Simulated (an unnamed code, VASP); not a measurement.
**One calculation of Ca, two programs**

INCAR

```
PREC = Accurate
ENCUT = 600
EDIFF = 1E-6
ISMEAR = 1
SIGMA = 0.05
LREAL = F
LASPH = T
NELM = 60
ALGO = Normal
ISIF = 3
LWAVE = F
LCHARG = F
GGA = RE
IVDW = 12
IBRION = 2
NSW = 60
EDIFFG = -0.05
```

The input KPOINTS:

```
regular mesh
0
Gamma
  11 11 11
```

File POSCAR:

```
Ca
1.0
    2.6150000000      0.0000000000      0.0000000000
    0.0000000000      2.6150000000      0.0000000000
    0.0000000000      0.0000000000      2.6150000000
Ca
1
Direct
    0.0000000000      0.0000000000      0.0000000000
```

Input for the unnamed code:

```yaml
crystal:
  lattice:
    - [2.615, 0.0, 0.0]
    - [0.0, 2.615, 0.0]
    - [0.0, 0.0, 2.615]
  atoms:
    - { symbol: Ca, position: [0.0, 0.0, 0.0] }
basis:
  ecutwfc: 470.0
kpoints:
  mp_grid:
    grid: [11, 11, 11]
    shift: [0.0, 0.0, 0.0]
hamiltonian:
  xc: revpbe
  dispersion: d3bj
scf:
  occupations:
    method: cold
    width: 0.05
relax:
  f_tol: 0.05
  max_steps: 40
  cell: {}
```

This isn't the form of Ca at room conditions, which is fcc.

Alike in both runs: task relaxation of cell and atoms; functional revPBE; dispersion D3(BJ); k mesh 11 × 11 × 11; no spin polarisation.

|  | VASP | unnamed code |
| --- | --- | --- |
| version | VASP 6.6.1 | unnamed code |
| potentials or method | VASP PAW PBE potentials, release 64 (Ca_sv) | plane waves, PAW |
| plane-wave cutoff (eV) | 600 | 470 |
| occupations | methfessel-paxton of order 1, width 0.05 eV | cold, width 0.05 eV |
| valence electrons in the cell | 10 | 10 |

|  | VASP | unnamed code | unnamed code less VASP |
| --- | --- | --- | --- |
| relaxed volume (Å³/atom) | 39.72 | 40.07 | +0.347 |
| relaxed cell length with the largest relative difference (Å) | 3.412 | 3.422 | +0.0099 |
| energy change over the relaxation (meV/atom) | -1359 | -1340 | +19.1 |

Caveats: the volume moved by over 15 % (VASP); the PAW data sets were made with another functional, which shifts forces and pressure a little (VASP); the volume moved by +122 % from the deposited cell, more than functionals usually miss; pairwise dispersion overbinds metals, which lowers pressure and volume. Zero-point motion and thermal expansion aren't in these numbers.
